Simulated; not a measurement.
TiSe2O6: what a change does to the field gradients

Base: an entry of the Crystallography Open Database (COD), ions relaxed with PBE at fixed cell.

```
CELL_PARAMETERS angstrom
4.74100 0.00000 0.00000
0.00000 8.25540 0.00000
-2.37327 0.00000 6.32404
ATOMIC_POSITIONS crystal
Ti 0.50000 0.00000 0.00000
Ti 0.50000 0.50000 0.50000
Se 0.13052 0.13724 0.32824
Se 0.86948 0.63724 0.17176
Se 0.86948 0.86276 0.67176
Se 0.13052 0.36276 0.82824
O 0.59609 0.54506 0.24201
O 0.40391 0.04506 0.25799
O 0.40391 0.45494 0.75799
O 0.59609 0.95494 0.74201
O 0.16767 0.65620 0.40664
O 0.83233 0.15620 0.09336
O 0.83233 0.34380 0.59336
O 0.16767 0.84380 0.90664
O 0.23760 0.33743 0.33323
O 0.76240 0.83743 0.16677
O 0.76240 0.66257 0.66677
O 0.23760 0.16257 0.83323
```

Atom numbers follow the list; atoms alike are taken as one site, whose name carries the number of the first.

Computed with an electronic-structure code: DFT, PBE, plane waves and PAW, scalar-relativistic, 420 eV cutoff, Γ-centred 5×3×4 k-points, Fermi–Dirac smearing 0.02 eV.

(1) Variant: atom 5 (Se) moved by 0.05 Å along (0.050, 0.000, 0.000) Å. What happens to the gradients (10²¹ V/m²)?

Answers

(1) 

```json
{"site": "Ti1", "atoms": "1", "V_zz base": "2.62", "η base": "0.61", "V_zz variant": "2.45", "η variant": "0.73"}
{"site": "Ti2", "atoms": "2", "V_zz base": "2.62", "η base": "0.61", "V_zz variant": "2.66", "η variant": "0.61"}
{"site": "Se3", "atoms": "3", "V_zz base": "-32.8", "η base": "0.09", "V_zz variant": "-32.8", "η variant": "0.10"}
{"site": "Se4", "atoms": "4", "V_zz base": "-32.8", "η base": "0.09", "V_zz variant": "-32.9", "η variant": "0.09"}
{"site": "Se5", "atoms": "5", "V_zz base": "-32.8", "η base": "0.09", "V_zz variant": "-32.4", "η variant": "0.13"}
{"site": "Se6", "atoms": "6", "V_zz base": "-32.8", "η base": "0.09", "V_zz variant": "-32.8", "η variant": "0.09"}
{"site": "O8", "atoms": "8", "V_zz base": "13.43", "η base": "0.13", "V_zz variant": "13.43", "η variant": "0.13"}
{"site": "O10", "atoms": "10", "V_zz base": "13.43", "η base": "0.13", "V_zz variant": "14.01", "η variant": "0.12"}
{"site": "O11", "atoms": "11", "V_zz base": "13.25", "η base": "0.14", "V_zz variant": "13.22", "η variant": "0.15"}
{"site": "O12", "atoms": "12", "V_zz base": "13.25", "η base": "0.14", "V_zz variant": "13.25", "η variant": "0.15"}
{"site": "O14", "atoms": "14", "V_zz base": "13.25", "η base": "0.14", "V_zz variant": "13.01", "η variant": "0.13"}
{"site": "O16", "atoms": "16", "V_zz base": "13.18", "η base": "0.11", "V_zz variant": "13.19", "η variant": "0.11"}
{"site": "O17", "atoms": "17", "V_zz base": "13.18", "η base": "0.11", "V_zz variant": "13.42", "η variant": "0.09"}
{"site": "O18", "atoms": "18", "V_zz base": "13.18", "η base": "0.11", "V_zz variant": "13.19", "η variant": "0.11"}
```

The largest change of V_zz is on O10, from 13.43 to 14.01. The whole tensor moves most on Se5, by 1.93 along its most changed direction. In per cent, |V_zz| changes by -7 to +2 on Ti, -1 to 0 on Se, -2 to +4 on O (all sites that start above 0.5). The table leaves out 4 of the 18 sites, with |V_zz| up to 13.45; their tensors move by 0.05 at most along any direction. The statements above cover all sites. The number of symmetry-distinct sites goes from 5 to 18.

For the base: At this cell the principal stresses reach 5 GPa in size with PBE, which can matter for small gradients.
For the variant: The atoms aren't relaxed after the move (largest force 1.4 eV/Å).

Run times: of two timed runs behind this (inputs of 18 atoms), the shorter took 1.7 min of wall time and the longer 2.6 min, on one thread of Arm Neoverse V2. Launch command: `dft run input.yaml --threads 1 --pin off --max-ram 3072MiB --backend cpu --events-out ev --progress --plain --runs-dir out`. The hosts were shared, so the times are rough. The program was a development build.
